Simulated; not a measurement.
# LaScSi: a single-point run

Wanted: a converged single-point run for LaScSi, and a check of what comes out. The structure is shown as the input types it.

Computed with an electronic-structure code (DFT, r2SCAN, PAW with the program's default frozen-core files, scalar-relativistic (as first typed), unless a step's input says otherwise).

## (1) The structure to begin with

It takes space group I4/mmm (No. 139, tetragonal). The conventional cell has a = 3.047 Å, b = 3.047 Å, c = 11.400 Å, α = 90.00°, β = 90.00°, γ = 90.00°. La (site symmetry 4mm) is surrounded by 5 Si at 2.26 to 2.34 Å and 4 Sc at 2.53 Å. Sc (site symmetry mmm) has 4 Si at 2.03 Å and 4 Sc at 2.15 Å as nearest neighbours. Si (site symmetry 4mm) is surrounded by 4 Sc at 2.03 Å and 5 La at 2.26 to 2.34 Å.

As a file:

```xyz
6
Lattice="-1.5236 1.5236 5.6999 1.5236 -1.5236 5.6999 1.5236 1.5236 -5.6999" Properties=species:S:1:pos:R:3 pbc="T T T"
La    0.0000    0.0000    3.6834
La    0.0000    0.0000    7.7163
Sc    0.0000    1.5236    0.0000
Sc    1.5236    0.0000    0.0000
Si    0.0000    0.0000    1.3462
Si    0.0000    0.0000   10.0535
```

## (2) The calculation

Contents of input.yaml:

```yaml
crystal:
  lattice:
    - [-1.52360762, 1.52360762, 5.69986355]
    - [1.52360762, -1.52360762, 5.69986355]
    - [1.52360762, 1.52360762, -5.69986355]
  atoms:
    - { symbol: La, position: [0.32311232, 0.32311232, 0.0] }
    - { symbol: La, position: [0.67688768, 0.67688768, 0.0] }
    - { symbol: Sc, position: [0.5, 0.0, 0.5] }
    - { symbol: Sc, position: [0.0, 0.5, 0.5] }
    - { symbol: Si, position: [0.11808904, 0.11808904, 0.0] }
    - { symbol: Si, position: [0.88191096, 0.88191096, 0.0] }
kpoints:
  mp_grid: { grid: [11, 11, 11] }
  band_path:
    path:
      - [0.0, 0.0, 0.0]
      - [0.0, 0.0, 0.5]
      - [0.25, 0.25, 0.25]
      - [0.0, 0.5, 0.0]
      - [0.0, 0.0, 0.0]
      - [0.5, 0.5, -0.5]
      - [0.267863122, 0.732136878, -0.267863122]
      - [-0.267863122, 0.267863122, 0.267863122]
      - [0.0, 0.0, 0.0]
    npoints: 14
scf:
  occupations: { method: fermi_dirac, width: 0.05 }
  max_iter: 60
hamiltonian:
  xc: r2scan
  pseudopotentials: { kind: paw }
output:
  forces: true
  stress: true
  eigenvalues: true
  efg: { contact_densities: true }
  populations: true
```

Started as:

```console
$ dft run input.yaml --threads 2 --pin off --max-ram 6144MiB --backend cpu --events-out ev --progress --plain --runs-dir out
```

Q: Will this input give a usable result? If not, why, and what should change?

This run ends as converged, with warnings (gradients without spin orbit). It gives a pressure of 371 GPa and a largest force of 6.4 eV/Å, which is large; a structure far from rest gives such values too, whatever the setting.

The structure is squeezed far below its natural size. The shortest distance in the input is 2.03 Å, between atoms 3 (Sc) and 5 (Si).

Remedy: use the intended lattice or bond lengths.

Of two timed runs behind this (inputs of 6 atoms), the shorter needed 13 s of wall time and the longer 81 s, on 2 threads (processor not recorded). The program was a development build.
